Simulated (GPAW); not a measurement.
# CdTe (P6_3mc) in GPAW: convergence with smearing width (eV)

Aim: find how far smearing width (eV) must go before the results for CdTe settle, at PBE. This setting moves, with any that are tied to it; all else stays.

Everything below comes from runs of GPAW 26.7.0. Logs are shortened: lines on timing, memory, paths and dates and some standing lists are left out, and cuts for length are marked. The log counts tension as positive stress, the text compression.

### Step 1. The crystal as given

The structure is hexagonal, space group P6_3mc (No. 186). The conventional cell has a = 4.633 Å, b = 4.633 Å, c = 7.602 Å, α = 90.00°, β = 90.00°, γ = 120.00°. Around Te (site symmetry 3m) lie 4 Cd at 2.84 to 2.85 Å. Around Cd (site symmetry 3m) lie 4 Te at 2.84 to 2.85 Å.

Measurements of this composition are mostly on another form, of space group No. 216.

### Step 2. With smearing width (eV) 0.5

The input, run.py:

```python
from ase.dft.bandgap import bandgap
from ase.io import read, write
from ase.units import GPa
from gpaw import GPAW, PW

atoms = read('CdTe.xyz')

calc = GPAW(mode=PW(600),
            xc='PBE',
            kpts={'size': (4, 4, 2), 'gamma': True},
            occupations={'name': 'methfessel-paxton', 'order': 0, 'width': 0.5},
            nbands=31,
            convergence={'density': 1e-05, 'energy': 1e-05},
            maxiter=100,
            txt='gpaw.txt')
atoms.calc = calc
energy = atoms.get_potential_energy()
forces = atoms.get_forces()
stress = atoms.get_stress()
calc.write('gs.gpw')
write('result.traj', atoms)
print(f'Energy: {energy:.6f} eV')
print('Forces (eV/A):')
print(forces.round(4))
print('Stress (GPa):', (stress / GPa).round(3))
print('Fermi level:', round(calc.get_fermi_level(), 4), 'eV')
print(f'Gap: {bandgap(calc)[0]:.4f} eV, direct: {bandgap(calc, direct=True)[0]:.4f} eV')
```

The input, CdTe.xyz:

```xyz
4
Lattice="4.6332671542 0.0000000000 0.0000000000 -2.3166335771 4.0125270580 0.0000000000 0.0000000000 0.0000000000 7.6024321800" Properties=species:S:1:pos:R:3 pbc="T T T"
Te     2.3166335773      1.3375090192      6.6493566148
Te    -0.0000000002      2.6750180388      2.8481405248
Cd     2.3166335773      1.3375090192      3.8039876327
Cd    -0.0000000002      2.6750180388      0.0027715427
```

Potentials or basis: GPAW PAW data sets (gpaw-data 1.2.1), pw.

The run is started by

```console
$ OMP_NUM_THREADS=1 python run.py
```

Run time: 19 s. Hardware: 1 thread of Arm Neoverse V2, shared host; peak memory 0.21 GiB.

What came out:

```yaml
Free_energy: -10.0842 eV
Pressure: 0.8 GPa
Largest_force: 0.022 eV/Å
Band_gap_on_the_k_mesh: 0.69 eV, direct
```

### Step 3. With smearing width (eV) 0.3

run.py, as its differences from that of step 2:

```diff
@@ -10,3 +10,3 @@
             kpts={'size': (4, 4, 2), 'gamma': True},
-            occupations={'name': 'methfessel-paxton', 'order': 0, 'width': 0.5},
+            occupations={'name': 'methfessel-paxton', 'order': 0, 'width': 0.3},
             nbands=31,
```

CdTe.xyz is that of step 2.

Potentials or basis: GPAW PAW data sets (gpaw-data 1.2.1), pw.

The run is started by

```console
$ OMP_NUM_THREADS=1 python run.py
```

Run time: 19 s. Hardware: 1 thread of Arm Neoverse V2, shared host; peak memory 0.2 GiB.

Results:

```
Free energy            : -10.0784 eV
Pressure               : 0.7 GPa
Largest force          : 0.019 eV/Å
Band gap on the k mesh : 0.69 eV, direct
```

### Step 4. With smearing width (eV) 0.2

run.py, as its differences from that of step 3:

```diff
@@ -10,3 +10,3 @@
             kpts={'size': (4, 4, 2), 'gamma': True},
-            occupations={'name': 'methfessel-paxton', 'order': 0, 'width': 0.3},
+            occupations={'name': 'methfessel-paxton', 'order': 0, 'width': 0.2},
             nbands=31,
```

CdTe.xyz is that of step 3.

The run is started by

```console
$ OMP_NUM_THREADS=1 python run.py
```

Wall time 20 s (1 thread of Arm Neoverse V2, shared host); peak memory 0.21 GiB.

The run converged. Its results:

```
Free energy            : -10.0775 eV
Pressure               : 0.7 GPa
Largest force          : 0.019 eV/Å
Band gap on the k mesh : 0.69 eV, direct
```

### Step 5. With smearing width (eV) 0.15

run.py, as its differences from that of step 4:

```diff
@@ -10,3 +10,3 @@
             kpts={'size': (4, 4, 2), 'gamma': True},
-            occupations={'name': 'methfessel-paxton', 'order': 0, 'width': 0.2},
+            occupations={'name': 'methfessel-paxton', 'order': 0, 'width': 0.15},
             nbands=31,
```

CdTe.xyz is that of step 4.

The run is started by

```console
$ OMP_NUM_THREADS=1 python run.py
```

Run time: 19 s. Hardware: 1 thread of Arm Neoverse V2, shared host; peak memory 0.21 GiB.

It converged, with:

```yaml
Free_energy: -10.0775 eV
Pressure: 0.7 GPa
Largest_force: 0.018 eV/Å
Band_gap_on_the_k_mesh: 0.69 eV, direct
```

### Step 6. With smearing width (eV) 0.1

run.py, as its differences from that of step 5:

```diff
@@ -10,3 +10,3 @@
             kpts={'size': (4, 4, 2), 'gamma': True},
-            occupations={'name': 'methfessel-paxton', 'order': 0, 'width': 0.15},
+            occupations={'name': 'methfessel-paxton', 'order': 0, 'width': 0.1},
             nbands=31,
```

CdTe.xyz is that of step 5.

Potentials or basis: GPAW PAW data sets (gpaw-data 1.2.1), pw.

The run is started by

```console
$ OMP_NUM_THREADS=1 python run.py
```

Run time: 19 s. Hardware: 1 thread of Arm Neoverse V2, shared host; peak memory 0.21 GiB.

The run converged. Its results:

```yaml
Free_energy: -10.0775 eV
Pressure: 0.7 GPa
Largest_force: 0.018 eV/Å
Band_gap_on_the_k_mesh: 0.69 eV, direct
```

### Step 7. With smearing width (eV) 0.05

run.py, as its differences from that of step 6:

```diff
@@ -10,3 +10,3 @@
             kpts={'size': (4, 4, 2), 'gamma': True},
-            occupations={'name': 'methfessel-paxton', 'order': 0, 'width': 0.1},
+            occupations={'name': 'methfessel-paxton', 'order': 0, 'width': 0.05},
             nbands=31,
```

CdTe.xyz is that of step 6.

The run is started by

```console
$ OMP_NUM_THREADS=1 python run.py
```

Wall time 19 s (1 thread of Arm Neoverse V2, shared host); peak memory 0.21 GiB.

The run converged. Its results:

```yaml
Free_energy: -10.0775 eV
Pressure: 0.7 GPa
Largest_force: 0.018 eV/Å
Band_gap_on_the_k_mesh: 0.69 eV, direct
```

### Step 8. With smearing width (eV) 0.025

run.py, as its differences from that of step 7:

```diff
@@ -10,3 +10,3 @@
             kpts={'size': (4, 4, 2), 'gamma': True},
-            occupations={'name': 'methfessel-paxton', 'order': 0, 'width': 0.05},
+            occupations={'name': 'methfessel-paxton', 'order': 0, 'width': 0.025},
             nbands=31,
```

CdTe.xyz is that of step 7.

The run is started by

```console
$ OMP_NUM_THREADS=1 python run.py
```

Run time: 19 s. Hardware: 1 thread of Arm Neoverse V2, shared host; peak memory 0.21 GiB.

It converged, with:

```yaml
Free_energy: -10.0775 eV
Pressure: 0.7 GPa
Largest_force: 0.018 eV/Å
Band_gap_on_the_k_mesh: 0.69 eV, direct
```

### Step 9. With smearing width (eV) 0.01

run.py, as its differences from that of step 8:

```diff
@@ -10,3 +10,3 @@
             kpts={'size': (4, 4, 2), 'gamma': True},
-            occupations={'name': 'methfessel-paxton', 'order': 0, 'width': 0.025},
+            occupations={'name': 'methfessel-paxton', 'order': 0, 'width': 0.01},
             nbands=31,
```

CdTe.xyz is that of step 8.

Potentials or basis: GPAW PAW data sets (gpaw-data 1.2.1), pw.

The run is started by

```console
$ OMP_NUM_THREADS=1 python run.py
```

gpaw.txt:

```text
__  _  _
 | _ |_)|_||  |
 |__||  | ||/\| - 26.7.0

Input parameters:
  mode=PW(ecut=600.0),
  convergence={'density': 1e-05, 'energy': 1e-05},
  kpts=MonkhorstPack(size=(4, 4, 2), gamma=True),
  maxiter=100,
  nbands=31,
  occupations=Occupations(name='methfessel-paxton', order=0, width=0.01),
  xc=XC(name='PBE')

Diagonalizing LCAO Hamiltonian
Converting LCAO to pw mode

             Te

        Te   Cd

        Cd

Atoms  # Å, Bohr magnetons
|   | symbol |         x |        y |        z |    initial magnetic moments |
|---|--------|-----------|----------|----------|-----------------------------|
| 0 |     Te |  2.316634 | 1.337509 | 6.649357 | ( 0.0000,  0.0000,  0.0000) |
| 1 |     Te | -0.000000 | 2.675018 | 2.848141 | ( 0.0000,  0.0000,  0.0000) |
| 2 |     Cd |  2.316634 | 1.337509 | 3.803988 | ( 0.0000,  0.0000,  0.0000) |
| 3 |     Cd | -0.000000 | 2.675018 | 0.002772 | ( 0.0000,  0.0000,  0.0000) |

Unit cell  # Å
| periodic |         x |        y |        z |  lengths |     angles |
|----------|-----------|----------|----------|----------|------------|
|      yes |  4.633267 | 0.000000 | 0.000000 | 4.633267 |  90.000000 |
|      yes | -2.316634 | 4.012527 | 0.000000 | 4.633267 |  90.000000 |
|      yes |  0.000000 | 0.000000 | 7.602432 | 7.602432 | 120.000000 |

Number of symmetries: 6
Symmetry operations  # r_c * U_cc + t_c -> r_c
|   | kind |            matrix            |
|---|------|------------------------------|
| 0 |  σ   |  1, 1, 0,  0,-1, 0,  0, 0, 1 |
| 1 |  E   |  1, 0, 0,  0, 1, 0,  0, 0, 1 |
| 2 |  C3  |  0, 1, 0, -1,-1, 0,  0, 0, 1 |
| 3 |  σ   |  0,-1, 0, -1, 0, 0,  0, 0, 1 |
| 4 |  σ   | -1, 0, 0,  1, 1, 0,  0, 0, 1 |
| 5 |  C3  | -1,-1, 0,  1, 0, 0,  0, 0, 1 |

BZ-sampling:
  Number of BZ points: 32
  Number of IBZ points: 8

  Monkhorst-Pack size: [4, 4, 2]
  Monkhorst-Pack shift: [0.125, 0.125, 0.25]

K-points  # in reciprocal-cell coordinates
|   |                                coordinates |     weight |
|---|--------------------------------------------|------------|
| 0 | (  0.00000000,   0.00000000,   0.00000000) | 0.03125000 |
| 1 | (  0.00000000,   0.00000000,   0.50000000) | 0.03125000 |
| 2 | (  0.25000000,   0.00000000,   0.00000000) | 0.18750000 |
| 3 | (  0.25000000,   0.00000000,   0.50000000) | 0.18750000 |
| 4 | (  0.50000000,   0.25000000,   0.00000000) | 0.18750000 |
| 5 | (  0.50000000,   0.25000000,   0.50000000) | 0.18750000 |
| 6 | (  0.50000000,   0.50000000,   0.00000000) | 0.09375000 |
| 7 | (  0.50000000,   0.50000000,   0.50000000) | 0.09375000 |

Plane wave coefficients: 4736
Cutoff: 600.0 eV

Spin-components: 1 (collinear spins)
Bands:           31
Projectors:      22
Spin-degeneracy: 2
Datatype:        complex128

Parallelization:
  kpt:    1
  domain: 1
  band:   1

Density:
  Valence electrons: 36.0
  Components: 1
  Grid points: [27 27 45]
  Charge: 0.0  # |e|

Potential:
  Grid points: [27 27 45]

species:
  Te:
    name:    Tellurium
    Z:       52.0
    valence: 6
    core:    46
    charge:  0.0  # [|e|]
    compensation charges:
      type: gauss
      rc: 0.36  # [Å]
      lmax: 2
    cutoffs:
      filter: 2.09  # [Å]
      core: 3.17  # [Å]
    projectors
    | kind |    occ | energy [eV] | rcut [Å] |
    |------|--------|-------------|----------|
    |   5s |  2.000 |     -15.089 |    1.180 |
    |   5p |  4.000 |      -5.955 |    1.196 |
    |    s |        |      12.123 |    1.180 |
    |    p |        |      21.256 |    1.196 |
    |    d |        |       0.000 |    1.238 |

    Using partial waves for Te as LCAO basis

  Cd:
    name:    Cadmium
    Z:       48.0
    valence: 12
    core:    36
    charge:  0.0  # [|e|]
    compensation charges:
      type: gauss
      rc: 0.38  # [Å]
      lmax: 2
    cutoffs:
      filter: 2.12  # [Å]
      core: 2.62  # [Å]
    projectors
    | kind |    occ | energy [eV] | rcut [Å] |
    |------|--------|-------------|----------|
    |   5s |  2.000 |      -5.655 |    1.191 |
    |   5p |  0.000 |      -1.186 |    1.228 |
    |   4d | 10.000 |     -11.739 |    1.164 |
    |    s |        |      21.556 |    1.191 |
    |    p |        |      26.026 |    1.228 |
    |    d |        |      15.473 |    1.164 |

    Using partial waves for Cd as LCAO basis

Reference energy: -673927.603541  # eV

eigensolver:
  PPCG
  Converge bands: occupied
  niter=2

density mixing:
  MSR1-Mixer
  Pratt-step length: 0.05
  Maximum mixing coefficient: 0.75
  Old densities: 10
  SVD Regularization: 0.005
  Good broyden scale: 1.0
  Trust region scale: 1.0
  Backstep threshold: 4.0
  History deletion threshold: 6.0
  Fourier metric: weight=20.0, sigma=0.015

occupation numbers:
  Methfessel-Paxton:
    width: 0.0100  # eV
    order: 0

poisson solver:
  ecut: 4800.0  # eV

xc functional:
  name: PBE with 2 nearest neighbor stencil

convergence criteria:
- Maximum integral of absolute [dens]ity change: 1e-05 electrons / valence electron
- Maximum [total energy] change in last 3 cyles: 1e-05 eV / valence electron
- Maximum integral of absolute [eigenst]ate change: 4e-08 eV^2 / valence electron
maximum number of iterations: 100

SCF iterations
|iter     | |      energy | eigst |  dens |
|---------|-|-------------|-------|-------|
|iter:   1| |  -10.531532 | -0.39 |       |
|iter:   2| |  -10.437593 | -2.30 | -1.24 |
|iter:   3| |  -10.079315 | -1.59 | -1.28 |
|iter:   4| |  -10.078050 | -3.23 | -1.78 |
|iter:   5| |  -10.077346 | -3.68 | -2.24 |
|iter:   6| |  -10.077452 | -5.16 | -2.91 |
|iter:   7| |  -10.077458c| -6.15 | -3.45 |
|iter:   8| |  -10.077459c| -6.88 | -3.71 |
|iter:   9| |  -10.077459c| -7.56c| -4.75 |
|iter:  10| |  -10.077459c| -8.11c| -5.25c|

Converged in 10 steps
Energy contributions relative to reference atoms: (reference = -673927.603541)

Energy contributions:
  Kinetic:          34.258899
  Coulomb:         -31.706880
  Zero:              0.520317
  External:          0.000000
  Xc:              -13.149795
  Entropy:          -0.000000
  Spinorbit:         0.000000
  ----------------------------
  Free energy:     -10.077459
  Extrapolated:    -10.077459

dipole moment: (-0.000081, -0.000130, -19.842400)  # |e|*Ang

Fermi level: 3.624
Eigenvalues  # (at kpt = [0.000, 0.000, 0.000])
| band index |      eig [eV] | occ [0-2] |
|------------|---------------|-----------|
|          0 |        -7.593 |     2.000 |
|        ... |               |           |
|         10 |        -4.522 |     2.000 |
|         11 |        -4.212 |     2.000 |
|         12 |        -0.869 |     2.000 |
|         13 |         2.628 |     2.000 |
|         14 |         2.628 |     2.000 |
|         15 |         3.306 |     2.000 |
|         16 |         3.377 |     2.000 |
|         17 |         3.377 |     2.000 |
|         18 |         4.064 |     0.000 |
|         19 |         4.989 |     0.000 |
|         20 |         7.921 |     0.000 |
|         21 |         7.921 |     0.000 |
|         22 |         8.130 |     0.000 |
|         23 |         9.070 |     0.000 |
|         24 |         9.070 |     0.000 |
|         25 |        10.694 |     0.000 |
|        ... |               |           |
|         30 |        12.467 |     0.000 |

Gap: 0.686 eV
Transition (v -> c):
  (s=0, k=0, n=17, [0.00, 0.00, 0.00]) -> (s=0, k=0, n=18, [0.00, 0.00, 0.00])
No difference between direct/indirect transitions

Forces  # eV/Ang
|        x |        y |        z |
|----------|----------|----------|
|  0.00000 |  0.00000 | -0.01824 |  # Te   0
| -0.00000 |  0.00000 | -0.01830 |  # Te   1
|  0.00000 |  0.00000 |  0.01830 |  # Cd   2
| -0.00000 | -0.00000 |  0.01841 |  # Cd   3

Stress tensor  # eV/Ang^3
|         x |         y |         z |
|-----------|-----------|-----------|
| -0.004975 | -0.000000 | -0.000000 |
| -0.000000 | -0.004975 |  0.000000 |
| -0.000000 |  0.000000 | -0.003002 |

# Writing to gs.gpw (mode='')
```

stdout:

```text
Energy: -10.077459 eV
Forces (eV/A):
[[ 0.      0.     -0.0182]
 [-0.      0.     -0.0183]
 [ 0.      0.      0.0183]
 [-0.     -0.      0.0184]]
Stress (GPa): [-0.797 -0.797 -0.481  0.    -0.    -0.   ]
Fermi level: 3.624 eV
Gap: 0.6863 eV, direct: 0.6863 eV
```

It took 19 s on 1 thread of Arm Neoverse V2, shared host; peak memory 0.21 GiB.

What came out:

```
Free energy            : -10.0775 eV
Pressure               : 0.7 GPa
Largest force          : 0.018 eV/Å
Band gap on the k mesh : 0.69 eV, direct
```

### Step 10. The series at a glance

```
smearing width (eV)  energy less the tightest run, at zero smearing (meV/atom)  pressure (GPa)  largest force (eV/Å)  SCF cycles  CPU time (s)  peak memory (GiB)
                0.5                                                       1.00            0.76                 0.022          10            19               0.21
                0.3                                                       0.33            0.71                 0.019          10            19                0.2
                0.2                                                       0.05            0.69                 0.019          10            20               0.21
               0.15                                                       0.00            0.69                 0.018          10            19               0.21
                0.1                                                       0.00            0.69                 0.018          10            19               0.21
               0.05                                                       0.00            0.69                 0.018          10            19               0.21
              0.025                                                       0.00            0.69                 0.018          10            19               0.21
               0.01                                                       0.00            0.69                 0.018          10            19               0.21
```

Against the tightest run, the energy stays within 1 meV/atom from 0.3 on; the pressure stays within 0.1 GPa from 0.5 on; the largest force stays within 0.005 eV/Å from 0.5 on. The tightest run that finished is the yardstick and may itself not be fully converged.

Caveats: spin-orbit coupling is left out, which moves the levels of the heavy elements.
